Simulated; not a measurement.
A 4-atom cell of PbS started from a crystallographic database, relaxed with r2SCAN+rVV10, was run in a plane-wave code under altered settings. All numbers are computed, without spin polarisation but where a row says otherwise.

```
Pb S
1.0
     2.95468   -2.96891    0.28856
     2.95468    2.96891    0.28856
    -0.58360    0.00000    5.92617
Pb S
2 2
Direct
  0.74998 0.74998 0.75000
  0.25002 0.25002 0.25000
  0.25008 0.25008 0.75003
  0.74992 0.74992 0.24997
```

The base run's other keys:
```yaml
kpoints:
  mp_grid: { grid: [4, 4, 4] }
hamiltonian:
  xc: r2scan
scf:
  occupations: { method: fixed }
  n_extra_bands: 5
```

It takes 6 iterations with 2701 plane waves at 500 eV and 24 k points, and leaves a mean stress of +1.07 GPa. The gap over this mesh is 0.630 eV. It ran on 4 threads of Arm Neoverse N1 (shared host).

Outcomes, with energy and stress as changes against the base:

| setting | outcome | ΔF (meV/atom) | Δ mean stress (GPa) | gap on the mesh (eV) | iterations | wall time |
| --- | --- | --- | --- | --- | --- | --- |
| basis.ecutrho_ratio: 8 | converged | 0.0 | 0.00 | 0.630 | 6 | 7 s |
| basis.xc_grid: 3 | converged | 0.0 | 0.00 | 0.630 | 6 | 5 s |
| scf.mixing.beta: 0.05 | converged | 0.0 | 0.00 | 0.630 | 8 | 6.1 s |
| basis.ecutrho_ratio: 12 | converged | 0.0 | 0.00 | 0.630 | 6 | 9 s |
| scf.n_extra_bands: 1 | converged | 0.0 | 0.00 | 0.630 | 6 | 4.9 s |
| crystal.symmetry.detect: false | converged | 0.0 | 0.00 | 0.630 | 6 | 11 s |
| kpoints.mp_grid.shift: [0, 0, 0.5] | converged | -5.1 | -0.09 | 1.156 | 6 | 4.6 s |
| kpoints.mp_grid.grid: [2, 2, 2] | converged | +392 | +4.56 | 0.548 | 6 | 2.5 s |
| hamiltonian.xc: pbesol (cutoff then 420 eV) | converged | – | -2.12 | 0.266 | 6 | 2.1 s |
| scf.occupations: methfessel_paxton 0.001 | converged | 0.0 | 0.00 | 0.630 | 6 | 5.5 s |
| scf.mixing.preconditioner: resta | converged | 0.0 | 0.00 | 0.630 | 6 | 5.3 s |
| basis.ecutwfc: 350 | converged, warned | +2.5 | 0.00 | 0.629 | 6 | 3.4 s |
| kpoints.mp_grid.grid: [3, 3, 3] | converged | -54 | -0.85 | 2.428 | 6 | 3 s |
| basis.ecutwfc: -100 | refused | – | – | – | – | 0.22 s |

A dash marks a value that wasn't obtained or can't be compared. Stress is positive in compression. The base took 5.4 s.

- kpoints.mp_grid.shift: [0, 0, 0.5]. The free energy moves by -5.1 meV an atom, the mean stress by -0.09 GPa (single components by up to 0.6) and the gap on the mesh by +0.526 eV (to 1.156). The gap changes mostly because other points are sampled; a mesh that misses a band edge overestimates it.
- kpoints.mp_grid.grid: [2, 2, 2]. The free energy moves by +392 meV an atom, the mean stress by +4.56 GPa and the gap on the mesh by -0.082 eV (to 0.548). The mesh is too coarse.
- hamiltonian.xc: pbesol. The cutoff follows the functional, from 500 to 420 eV. The mean stress moves by -2.12 GPa and the gap on the mesh by -0.364 eV (to 0.266). It's another functional on the same cell, so totals aren't comparable.
- basis.ecutwfc: 350. 1539 plane waves in place of 2701. The free energy moves by +2.5 meV an atom, the mean stress by 0.00 GPa and the gap on the mesh by -0.001 eV (to 0.629). The basis is too small: these are errors of the cutoff. Warned: cutoff below recommended.
- kpoints.mp_grid.grid: [3, 3, 3]. The free energy moves by -54 meV an atom, the mean stress by -0.85 GPa and the gap on the mesh by +1.798 eV (to 2.428). The gap changes mostly because other points are sampled; a mesh that misses a band edge overestimates it. The mesh is too coarse.
- basis.ecutwfc: -100. The input is refused before any iteration. Error: invalid value for `basis.ecutwfc`: must be finite and > 0; got -100 eV

Within 1 meV an atom, 0.1 GPa and 0.005 eV of the base stay: basis.ecutrho_ratio: 8; basis.xc_grid: 3; scf.mixing.beta: 0.05; basis.ecutrho_ratio: 12; scf.n_extra_bands: 1; crystal.symmetry.detect: false; scf.occupations: methfessel_paxton 0.001; scf.mixing.preconditioner: resta.

Spin-orbit coupling is left out; in compounds of Pb, Bi, Tl or Hg it can lower a gap by up to about 1 eV, split its edges or invert the bands.
